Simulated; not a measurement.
# CuF2: relaxing cell and atoms at 20 GPa

Aim: in CuF2, a database structure at a slightly changed volume, relax cell and atoms at 20 GPa, then read levels, charges and fields where it ends.

All numbers below are computed with an electronic-structure code (DFT, r2SCAN, collinear spin, plane waves, PAW).

### Step 1. The cell

The structure is monoclinic, space group P2_1/c (No. 14). The conventional cell has a = 3.341 Å, b = 4.569 Å, c = 5.377 Å, α = 90.00°, β = 121.44°, γ = 90.00°. Cu (site symmetry -1) has 4 F at 1.92 to 1.94 Å as nearest neighbours. Around F (site symmetry 1) lie 2 Cu at 1.92 to 1.94 Å.

The coordinates stand in the input below.

The first density is read from a saved solution for the starting cell.

### Step 2. Relaxing

File input.yaml:

```yaml
crystal:
  lattice:
    - [4.61901872, 0.0, 0.0]
    - [0.0, 9.13740523, 0.0]
    - [-0.38805795, 0.0, 3.31837752]
  atoms:
    - { symbol: Cu, position: [0.0, 0.0, 0.0] }
    - { symbol: Cu, position: [0.0, 0.5, 0.0] }
    - { symbol: Cu, position: [0.5, 0.25, 0.5] }
    - { symbol: Cu, position: [0.5, 0.75, 0.5] }
    - { symbol: F, position: [0.3, 0.15, 0.044] }
    - { symbol: F, position: [0.3, 0.65, 0.044] }
    - { symbol: F, position: [0.2, 0.4, 0.456] }
    - { symbol: F, position: [0.2, 0.9, 0.456] }
    - { symbol: F, position: [0.7, 0.35, 0.956] }
    - { symbol: F, position: [0.7, 0.85, 0.956] }
    - { symbol: F, position: [0.8, 0.1, 0.544] }
    - { symbol: F, position: [0.8, 0.6, 0.544] }
  symmetry: { detect: false, time_reversal: true }
kpoints:
  mp_grid: { grid: [4, 2, 5], shift: [0, 0, 0] }
magnetization:
  spin_polarized: true
scf:
  occupations: { method: fermi_dirac }
  lower_state_search: "off"
hamiltonian:
  pseudopotentials: { kind: paw }
  xc: r2scan
basis:
  ecutwfc: 500
  fft_grid_basis: typed
relax:
  max_steps: 40
  cell: { p_target: 20.0 }
output:
  forces: true
  stress: true
  eigenvalues: true
  bader: true
  populations: true
  elf: true
  write_potential: true
  volumetric_format: npy
  dos:
    e_range: [-12, 8]
    de: 0.05
    projected: { site_lists: { Cu: [Cu], F: [F] } }
  write_density: true
checkpoint:
  read: saved_state
```

On the command line:

```
> dft run input.yaml --threads 2 --pin off --max-ram 4096MiB --backend cpu --events-out ev --progress --plain --runs-dir out
```

The log of the run, cut to the lines that bear on the results:

```text
Warning: RAYON_NUM_THREADS=2 ignored (pool sized by the plan → 2); use --threads N
the start keeps a symmetry that the run doesn't impose, so 12 atoms are moved at random by 1.00e-2 Å, to let the relaxation leave a saddle point. relax.escape_saddle: false keeps them in place
[...]
Pseudopotentials: kind: paw
Pseudopotential: Cu, paw, valence charge 19, recommended cutoff 500 eV (meta_gga), Cu.paw
Pseudopotential: F, paw, valence charge 7, recommended cutoff 500 eV (meta_gga), F.paw
Functional definition: r2SCAN
[...]
Crystal: 12 atoms, lattice volume = 140.055 Å³
Basis set: ecut = 500 eV, 3551 PW (Γ), exchange–correlation on 144×288×100 points (64 copies of the dense FFT grid, shifted against one another)
Bands: 80, of which v1, the nominal top of the filled ones, is band 66 counted from 1 (65 counted from 0)
Symmetry: 1 space group operations
k-points: 22 of 40 (time reversal used)
[...]
SCF iter   1: F=-33001.662000 eV  HF=-33000.235621 eV  |F-HF|=1.43e0  |Δ(HF+E_count)|=         —  Δρ=1.49e-2 (↑1.49e-2 ↓1.49e-2)  dr2=4.32e-2  dr2_τ=1.47e-2  dr2_m=1.13e-1  M=-0.000 μB ∫|m|=3.741 μB  β_m=0.30  ethr=3.23e-5  ⟨swp⟩=2.4  Hψ=18557  notcnv=0
[...]
spin=Collinear: Resta preconditioning applied to the charge; magnetization (m = ρ↑ − ρ↓) channel mixes plain (no charge-response kernel on spin).
[...]
spin=Collinear: Resta preconditioning applied to the charge; magnetization (m = ρ↑ − ρ↓) channel mixes plain (no charge-response kernel on spin).
[...]
relax step   1: F+E_penalty+E_count = -33001.70728682 eV  Δ(F+E_penalty+E_count) = +0.000e0 eV  max|allowed force component| = 2.923e-1 eV/Å  Δτ_max = 0.0000 Å  P = -2.737 GPa  Ω = 140.055 Å³  (10 SCF iters, dr2 threshold 1.00e-7 eV, accepted)
Crystal: 12 atoms, lattice volume = 124.888 Å³
[...]
spin=Collinear: Resta preconditioning applied to the charge; magnetization (m = ρ↑ − ρ↓) channel mixes plain (no charge-response kernel on spin).
[...]
SCF iter   3: F=-33001.338303 eV  HF=-33001.335655 eV  |F-HF|=2.65e-3  |Δ(HF+E_count)|=   1.76e-2  Δρ=3.29e-3 (↑3.29e-3 ↓3.28e-3)  dr2=1.80e-2  dr2_τ=4.92e-4  dr2_m=6.11e-3  M=-0.000 μB ∫|m|=3.682 μB  β_m=0.56  ethr=4.62e-5  ⟨swp⟩=1.0  Hψ=4273  notcnv=0  defer=4
```

### Step 3. The output, continued

The log, continued, cut to the lines that bear on the results:

```text
SCF iter   4: F=-33001.343719 eV  HF=-33001.343236 eV  |F-HF|=4.83e-4  |Δ(HF+E_count)|=   7.58e-3  Δρ=7.90e-4 (↑7.90e-4 ↓7.88e-4)  dr2=1.32e-3  dr2_τ=2.73e-5  dr2_m=2.39e-4  M=-0.000 μB ∫|m|=3.697 μB  β_m=0.69  ethr=1.37e-5  ⟨swp⟩=2.0  Hψ=5966  notcnv=0  defer=4
[...]
relax step   2: F+E_penalty+E_count = -33001.34473236 eV  Δ(F+E_penalty+E_count) = +3.626e-1 eV  max|allowed force component| = 3.185e-1 eV/Å  Δτ_max = 0.0410 Å  P = +11.473 GPa  Ω = 124.888 Å³  energy of the carried Pulay correction = +1.852e-2 eV  (10 SCF iters, dr2 threshold 1.20e-6 [...]
relax step   5: F+E_penalty+E_count = -33000.92027701 eV  Δ(F+E_penalty+E_count) = -1.204e-1 eV  max|allowed force component| = 2.873e-1 eV/Å  Δτ_max = 0.1951 Å  P = +15.884 GPa  Ω = 119.228 Å³  energy of the carried Pulay correction = +2.643e-2 eV  (12 SCF iters, dr2 threshold 6.87e-7 [...]
relax step  16: F+E_penalty+E_count = -33000.65038305 eV  Δ(F+E_penalty+E_count) = -1.861e-3 eV  max|allowed force component| = 5.004e-4 eV/Å  Δτ_max = 0.0005 Å  P = +20.005 GPa  Ω = 116.235 Å³  energy of the carried Pulay correction = +3.086e-2 eV  (7 SCF iters, dr2 threshold 1.85e-8 eV, accepted)
Basis set: ecut = 500 eV, 2949 PW (Γ), exchange–correlation on 144×256×96 points (64 copies of the dense FFT grid, shifted against one another)
[...]
spin=Collinear: Resta preconditioning applied to the charge; magnetization (m = ρ↑ − ρ↓) channel mixes plain (no charge-response kernel on spin).
[...]
SCF iter   8: F=-33000.615157 eV  HF=-33000.615157 eV  |F-HF|=5.89e-10  |Δ(HF+E_count)|=   9.06e-9  Δρ=8.01e-7 (↑6.18e-7 ↓8.01e-7)  dr2=1.04e-9  dr2_τ=1.81e-11  dr2_m=3.38e-11  M=0.000 μB ∫|m|=3.713 μB  β_m=0.72  ethr=1.37e-11  ⟨swp⟩=2.0  Hψ=6194  notcnv=0
```

### Step 4. The output, continued

Output, continued:

```text
SCF iter   9: F=-33000.615157 eV  HF=-33000.615157 eV  |F-HF|=4.37e-11  |Δ(HF+E_count)|=  1.09e-10  Δρ=1.62e-7 (↑1.56e-7 ↓1.62e-7)  dr2=4.80e-11  dr2_τ=1.13e-12  dr2_m=2.68e-12  M=0.000 μB ∫|m|=3.713 μB  ethr=1.00e-12  ⟨swp⟩=3.6  Hψ=16210  notcnv=0
SCF 18 converged in 9 iterations: F = -33000.615157 eV  dr2 = 4.80e-11
relax step  17: F+E_penalty+E_count = -33000.61515748 eV  Δ(F+E_penalty+E_count) = +3.523e-2 eV  max|allowed force component| = 7.564e-4 eV/Å  Δτ_max = 0.0000 Å  P = +20.029 GPa  Ω = 116.235 Å³  stress off target by 4.81e-2 GPa  SCF on the basis re-selected at this cell (its energy is not comparable with the rows above)  (9 SCF iters)
basis re-selected at this cell: Δ(F+E_penalty+E_count) = +3.523e-2 eV, ΔP = +0.024 GPa vs the last step (what re-selecting the basis moved, of the pressure what is left beyond the Pulay correction that the steps carried, after the strain that the cell walked since its last selection, with what the two solves' SCF thresholds leave and, on support functions, any second-order correction that the steps lacked; it is no measure of the basis error at this ecutwfc). The dense FFT grid was sized anew with the basis: this SCF ran on 36×64×24 points, the steps before it on 36×72×25, so part of this shift can come from that change (see relax.cell in the input reference). This SCF's stress stands 4.81e-2 GPa from its target on what of the cell is left free (relax.cell.stress_tol is 5.00e-2 GPa) and its largest allowed force component is 7.56e-4 eV/Å (relax.f_tol is 1.00e-2 eV/Å): within both
WARN: the relaxation ended near the 8 symmetry operations of its rattled start. A stable structure does so, and so can a saddle point along a move or strain that wasn't checked. `relax.random_displacement` or `relax.escape_saddle: true` tries the moves, and a distorted `crystal.lattice` a strain
SCF converged after 9 iterations
Magnetization: 0.0000 μB (66.0000 up, 66.0000 down)
Absolute magnetization: 3.6783 μB (∫|ρ↑−ρ↓|, with the PAW one-centre terms)
Spin contamination: 1.9089 ħ² per cell (⟨S²⟩ above its minimum at these occupations)
Per-site moments (μB) at R_I (Å): [(-0.7382503547726436, 0.7616136001716165), (-0.7382485854824481, 0.7616072247544576), (0.7382505819718936, 0.7616138386360388), (0.73825156279926, 0.7616124926304045), (-0.007789254239647875, 0.7616136001716165), (-0.007790093226216617, 0.7616099095460612), (0.007788687838924498, 0.7616180373736023), (0.007789578847072342, 0.7616124926304045), (-0.0077894806386672516, 0.7616072247544576), (-0.007789509578087626, 0.7616179702454915), (0.0077889982698462895, 0.7616138386360388), (0.007788653628450071, 0.7616167181163743)]
Free energy (F): -33000.615157 eV
Harris-Foulkes:  -33000.615157 eV  (|F-HF|=4.37e-11)
Internal energy: -33000.611173 eV  (E = F + TS)
E sigma→0 (E₀):  -33000.613165 eV
Entropy (-TS):   -0.003985 eV (-0.332 meV/atom)
Fermi energy:    9.292324 eV
--- Per-component energies (eV) ---
  E_band       = -2246.524683
  E_kinetic    = 2855.437354
  E_local      = -23580.071871  (includes V_loc(G=0)·N_el)
  E_nonlocal   = 2173.160222
  E_hartree    = 10059.882998
  E_xc         = -964.977666
  E_vxc        = -1415.917915  (∫ρ·V_xc dr)
  E_paw        = -8329.673601  (= ΣΔE_a)
  E_vpaw       = -2497.773156  (= ΣTr[D̂ρ^β])
  E_aug_tail   = 0.008657  (compensation charges beyond the density's cutoff)
  E_vtau       = 98.865655  (kinetic-family band-sum trace: ∫τ·v_τ [+ j·A + Jᵃ·Aᵃ] dr)
  E_ewald      = -15212.921701
  E_core_change = -1.455564  (= ΣΔE_core)
  E_smearing   = -0.003985  (= −TS)
  E_closure    = -0.000000  (closes the sum)
  Σ components = -33000.615157   (vs F -33000.615157, Δ=0.00e0)
--- Forces (eV/Å), atoms counted from 1 ---
  atom   1  Cu    -0.00004916    -0.00013620     0.00001795
  atom   2  Cu     0.00004446     0.00006974     0.00003546
  atom   3  Cu    -0.00010143     0.00013440     0.00000186
  atom   4  Cu     0.00010203    -0.00012256    -0.00000557
  atom   5  F      0.00006130     0.00057513    -0.00039323
  atom   6  F      0.00004065     0.00067187    -0.00033689
  atom   7  F     -0.00005482     0.00046348     0.00039724
  atom   8  F     -0.00014535     0.00062377     0.00034836
  atom   9  F     -0.00018000    -0.00075656     0.00039785
  atom  10  F      0.00009933    -0.00046319     0.00036007
  atom  11  F      0.00008468    -0.00057927    -0.00038639
  atom  12  F      0.00009822    -0.00048213    -0.00043775
  max |Σ_I F_I| component: 1.53e-6 eV/Å
--- Stress (GPa, compression-positive) ---
       20.037613       0.000840      -0.000499
        0.000840      20.001770      -0.000016
       -0.000551      -0.000016      20.048043
  P = ⅓ Tr σ = 20.0291 GPa (200.291 kbar)
--- Band table (eV; the first three rows and the last of 44) ---
  k-point 0 ↑: bands = ["-108.1948", "-108.1947", "-106.7618", "-106.7618", "-64.7148", "-64.7147", "-64.3721", "-64.3720", "-62.9136", "-62.9136", "-62.7221", "-62.7220", "-62.7068", "-62.7067", "-62.4824", "-62.4823", "-17.0957", "-16.5498", "-16.5362", "-16.0394", "-15.9438", "-15.9057", "-15.8826", "-15.7404", "0.1940", "1.2348", "1.2779", "1.3722", "1.6440", "1.8282", "2.3057", "2.3427", "2.4130", "2.5945", "2.6421", "2.8655", "3.0215", "3.0331", "3.0512", "3.5194", "3.5285", "3.8355", "4.5198", "4.5639", "4.6986", "4.7602", "5.1121", "5.1916", "5.8556", "6.0431", "6.2631", "6.3382", "6.4284", "6.4472", "6.4675", "6.6539", "6.7360", "7.1561", "7.1727", "7.2055", "7.3258", "7.5431", "7.9345", "8.1668", "8.5774", "8.7972", "10.0369", "10.2915", "12.9091", "15.8834", "16.0261", "18.5303", "18.6086", "19.5023", "20.6940", "20.7270", "22.2736", "22.2948", "22.3517", "24.4040"]
  k-point 1 ↑: bands = ["-108.1947", "-108.1947", "-106.7618", "-106.7617", "-64.7147", "-64.7147", "-64.3727", "-64.3727", "-62.9141", "-62.9141", "-62.7228", "-62.7228", "-62.7067", "-62.7067", "-62.4829", "-62.4828", "-16.9446", "-16.4717", "-16.4570", "-16.0170", "-15.9979", "-15.9263", "-15.9042", "-15.7686", "0.4746", "1.2689", "1.3614", "1.5078", "1.6066", "1.8598", "1.8730", "2.0483", "2.1786", "2.4121", "2.6107", "2.7979", "2.8816", "3.0702", "3.0833", "3.6474", "3.7244", "3.8179", "3.8379", "4.4979", "4.6898", "4.7512", "4.7654", "4.7875", "6.1656", "6.2308", "6.2963", "6.3726", "6.4310", "6.4904", "6.5547", "6.7275", "6.8584", "7.0545", "7.2158", "7.2179", "7.4055", "7.5057", "7.6686", "7.8780", "8.4819", "8.5381", "10.0958", "10.1262", "14.0329", "16.6129", "16.7297", "19.3842", "19.4816", "19.7181", "20.9402", "21.0027", "22.1777", "22.3644", "22.3983", "23.4033"]
  k-point 2 ↑: bands = ["-108.1946", "-108.1946", "-106.7617", "-106.7617", "-64.7146", "-64.7146", "-64.3738", "-64.3737", "-62.9149", "-62.9149", "-62.7240", "-62.7239", "-62.7066", "-62.7066", "-62.4837", "-62.4836", "-16.5814", "-16.3206", "-16.3021", "-16.2135", "-15.9842", "-15.9626", "-15.9406", "-15.8446", "0.8639", "0.9113", "0.9730", "1.4114", "1.7942", "1.8061", "1.9701", "2.0743", "2.1241", "2.4817", "2.5854", "2.6941", "2.8810", "2.8881", "2.9488", "3.2298", "3.3432", "3.7689", "4.2576", "4.2820", "4.3459", "4.4855", "4.5711", "4.5819", "6.0641", "6.1771", "6.3601", "6.4471", "6.4906", "6.6663", "6.7390", "6.8500", "6.9767", "7.0156", "7.0176", "7.2119", "7.2746", "7.3008", "7.5208", "7.5274", "8.2698", "8.5360", "9.8531", "10.2538", "16.4802", "18.2761", "18.3792", "18.8036", "20.0656", "20.1527", "20.6342", "20.7541", "22.1609", "22.1830", "22.4331", "22.6742"]
  k-point 21 ↓: bands = ["-108.1946", "-108.1946", "-106.7617", "-106.7617", "-64.7146", "-64.7146", "-64.3738", "-64.3737", "-62.9149", "-62.9149", "-62.7240", "-62.7239", "-62.7066", "-62.7066", "-62.4837", "-62.4836", "-16.3498", "-16.3454", "-16.1768", "-16.1538", "-16.1019", "-16.0859", "-15.9753", "-15.9725", "0.9077", "1.0148", "1.0194", "1.1825", "1.3170", "1.5628", "1.6372", "1.7539", "2.0427", "2.4202", "2.8451", "2.9204", "3.0291", "3.0438", "3.1927", "3.2284", "3.6688", "3.7093", "4.0830", "4.1130", "4.7659", "4.7923", "4.9119", "4.9255", "6.0566", "6.0755", "6.3786", "6.3920", "6.4371", "6.4570", "6.6268", "6.7104", "6.9813", "7.0674", "7.0693", "7.1801", "7.2227", "7.2617", "7.5253", "7.5817", "8.3746", "8.4240", "10.1271", "10.2015", "17.8687", "17.8709", "18.6076", "18.6494", "19.6118", "19.6766", "20.2217", "20.2555", "21.2537", "21.2576", "22.6176", "22.6631"]
--- Relaxed structure (16 steps of the walk, 13 accepted, 1 SCFs on fresh bases) ---
  F+E_penalty+E_count = -33000.61515748 eV   max|allowed force component| = 7.564e-4 eV/Å   (the final SCF, on the basis selected at the relaxed cell)
  cell:  # Å, volume = 116.2350 Å³
    - [4.421988592044629, -1.199333375433787e-5, -0.05099370866737995]
    - [-2.3725374850185154e-5, 8.360542857851625, -2.8955170646474768e-6]
    - [-0.4081395462401347, -4.395103409003194e-8, 3.1487227511677895]
  atoms:
    - { symbol: Cu, position: [-8.909335855832066e-5, 0.00027878285357216677, 0.0004036119319079224] }
    - { symbol: Cu, position: [-8.908135721801053e-5, 0.5002783735446231, 0.000401250341616973] }
    - { symbol: Cu, position: [0.49991348689027404, 0.2502784088077779, 0.5004018645718525] }
    - { symbol: Cu, position: [0.499908446365638, 0.7502783212685527, 0.5004025410485761] }
    - { symbol: F, position: [0.25345167353721154, 0.17589509163607311, 0.004519018514263711] }
    - { symbol: F, position: [0.2534482935038059, 0.6758946622566911, 0.004515521523727172] }
    - { symbol: F, position: [0.24637419994969434, 0.42589555676430374, 0.4962834528648524] }
    - { symbol: F, position: [0.24637337628667405, 0.9258950763441699, 0.49628605418207916] }
    - { symbol: F, position: [0.746375832961852, 0.32466205152350547, 0.9962845842695693] }
    - { symbol: F, position: [0.7463684476130245, 0.8246616016295408, 0.9962892436572763] }
    - { symbol: F, position: [0.7534502846420957, 0.07466177485682411, 0.5045206301531012] }
    - { symbol: F, position: [0.753445419254271, 0.574660708262894, 0.5045212996918753] }
--- Löwdin populations: 12 sites ---
  site symbol       q [e]    m [muB]
     0     Cu     17.6097    -0.7019
     1     Cu     17.6097    -0.7019
     2     Cu     17.6097     0.7019
     3     Cu     17.6097     0.7019
     4      F      7.6294    -0.0103
     5      F      7.6294    -0.0103
     6      F      7.6294     0.0103
     7      F      7.6294     0.0103
     8      F      7.6294    -0.0103
     9      F      7.6294    -0.0103
    10      F      7.6294     0.0103
    11      F      7.6294     0.0103
  spilling = 0.003984 (of n_electrons = 132.000000)
--- Bader charges: 12 sites ---
  site symbol  charge [e]  shift [e]    m [muB]
     0     Cu      1.4253     0.0071    -0.7451
     1     Cu      1.4253     0.0071    -0.7451
     2     Cu      1.4253     0.0071     0.7451
     3     Cu      1.4253     0.0071     0.7451
     4      F     -0.7126     0.0035    -0.0093
     5      F     -0.7126     0.0035    -0.0093
     6      F     -0.7126     0.0035     0.0093
     7      F     -0.7126     0.0035     0.0093
     8      F     -0.7126     0.0035    -0.0093
     9      F     -0.7126     0.0035    -0.0093
    10      F     -0.7126     0.0035     0.0093
    11      F     -0.7126     0.0035     0.0093
  estimated error of the sums over rays = 1.7e-4 e
```

It took 14 min on 2 threads of Intel Xeon 6975P-C (Granite Rapids), shared host; peak memory 1.2 GiB.

The steps of the relaxation:

| step | energy from step 1 (eV/cell) | largest force component (eV/Å) | pressure (GPa) | volume (Å³) |
| --- | --- | --- | --- | --- |
| 1 | 0.0000 | 0.2923 | -2.74 | 140.05 |
| 2 | 0.3626 | 0.3185 | 11.47 | 124.89 |
| 3 | 1.0045 | 0.0528 | 21.27 | 117.80 |
| 4 | 0.9074 | 0.1049 | 20.01 | 118.41 |
| 5 | 0.7870 | 0.2873 | 15.88 | 119.23 |
| 6x | 3.3564 | 0.8793 | 36.15 | 106.46 |
| 7x | 1.5179 | 0.1946 | 26.82 | 113.47 |
| 8 | 1.0000 | 0.0861 | 19.82 | 116.90 |
| 9 | 1.0029 | 0.0204 | 19.75 | 116.74 |
| 10 | 1.0408 | 0.0338 | 19.99 | 116.39 |
| 11 | 1.0645 | 0.0254 | 20.11 | 116.18 |
| 12x | 1.0282 | 0.0198 | 19.91 | 116.48 |
| 13 | 1.0547 | 0.0069 | 20.04 | 116.25 |
| 14 | 1.0573 | 0.0038 | 19.95 | 116.23 |
| 15 | 1.0588 | 0.0064 | 20.03 | 116.22 |
| 16 | 1.0569 | 0.0005 | 20.01 | 116.24 |
| 17 | 1.0921 | 0.0008 | 20.03 | 116.24 |

Step 1 is the start, which the program shook by about 0.01 Å to leave a possible saddle point. Step 17 repeats the geometry before on a plane-wave basis chosen anew for that cell, so the energy can jump there without any move; the table keeps such jumps. 3 steps were tried and not accepted (marked x).

| input's cell | before | after | change |
| --- | --- | --- | --- |
| a (Å) | 4.619 | 4.422 | -4.3 % |
| b (Å) | 9.137 | 8.361 | -8.5 % |
| c (Å) | 3.341 | 3.175 | -5.0 % |
| β (°) | 96.67 | 98.05 | +1.38° |
| volume (Å³/atom) | 11.67 | 9.69 | -17.0 % |

The largest move, 0.31 Å, apart from the change of the cell, is shared by several atoms, F12 among them.

With a target pressure of 20 GPa the walk minimises the enthalpy, not the energy.

### Step 5. States by energy

States per cell by energy window, from dos.tsv and pdos.tsv (tetrahedra; eV from the Fermi level):

```
from    to  total     up   down   Cu d    F p
-9.0  -8.0   5.86   2.93   2.93   0.86   4.52
-8.0  -7.0  10.45   5.22   5.22   2.02   8.12
-7.0  -6.0  13.45   6.74   6.74   2.10  11.06
-6.0  -5.0   8.89   4.44   4.44   1.23   7.53
-5.0  -4.0   9.34   4.67   4.67   1.06   8.20
-4.0  -3.0   4.13   2.07   2.07   3.60   0.50
-3.0  -2.0  20.38  10.18  10.18  17.06   3.00
-2.0  -1.0   7.53   3.76   3.77   5.54   1.81
-1.0   0.0   3.97   1.99   1.99   3.01   0.86
 0.0   1.0   3.99   2.00   2.00   2.96   0.92
 1.0   2.0   0.00   0.00   0.00   0.00   0.00
 2.0   3.0   0.00   0.00   0.00   0.00   0.00
 3.0   4.0   0.00   0.00   0.00   0.00   0.00
```

On the mesh the valence top lies at -0.49 eV and the conduction bottom at 0.56 eV on this scale.

### Step 6. Charges and moments

By element, from the tables in the log (a charge is positive for electrons lost): Löwdin charges also hold the electrons that the projection spills.

| element | atoms | Bader charge (e) | Bader volume (Å³) | Löwdin charge (e) | Bader moment, size (μB) |
| --- | --- | --- | --- | --- | --- |
| Cu | 4 | +1.43 | 8.1 | +1.39 | 0.75 |
| F | 8 | -0.71 | 10.5 | -0.63 | 0.01 |

The Löwdin projection spills 0.4 % of the electrons and depends on the orbitals chosen; where it disagrees with Bader's partition, neither is an observable.

The main site moments: Cu1 down, Cu2 down, Cu3 up, Cu4 up.

(Part 1 of 2 ends here.)
